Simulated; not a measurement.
BN: the effect of functional

Crystal: BN.

```
N B
1.0
     0.00000    3.44808    2.13682
     1.23472    0.00000    2.13682
     1.23472    3.44808    0.00000
N B
1 1
Direct
  0.66665 0.66665 0.33335
  0.00005 0.00005 0.99995
```

Measurements of this composition are mostly on another form, of space group No. 194.

The cell isn't the ideal one: volume scaled by 0.96.

Alike in all runs:

- Program: an electronic-structure code
- Task: single point
- Potentials or basis: all-electron LAPW, scalar-relativistic
- Basis error allowed: 0.001 eV/atom
- k mesh: 13 × 13 × 13
- Occupations: fermi-dirac, width 0.05 eV
- Spin: no spin polarisation

| functional | cutoff | gap on the mesh (eV) | pressure (GPa) |
| --- | --- | --- | --- |
| LDA | 542 eV (chosen from the basis error) | ? | ? |
| PBEsol | 540 eV (chosen from the basis error) | 3.82 | 10.7 |
| r2SCAN | 540 eV (chosen from the basis error) | 4.40 | 9.8 |

Task: What does the run with functional LDA give?

Result: gap on the mesh 3.72 eV; pressure 5.8 GPa.

Caveats: an odd mesh through Γ misses points on the zone boundary, where band edges often lie.

Wall time of the runs with 2 atoms in the input: LDA single point, 63 s; r2SCAN single point, 64 s; PBEsol single point, 69 s. They ran on one thread of Intel Xeon at 2.7 GHz. The times give a sense of scale, and aren't a controlled comparison. The hosts were shared with other jobs. The program was a development build.
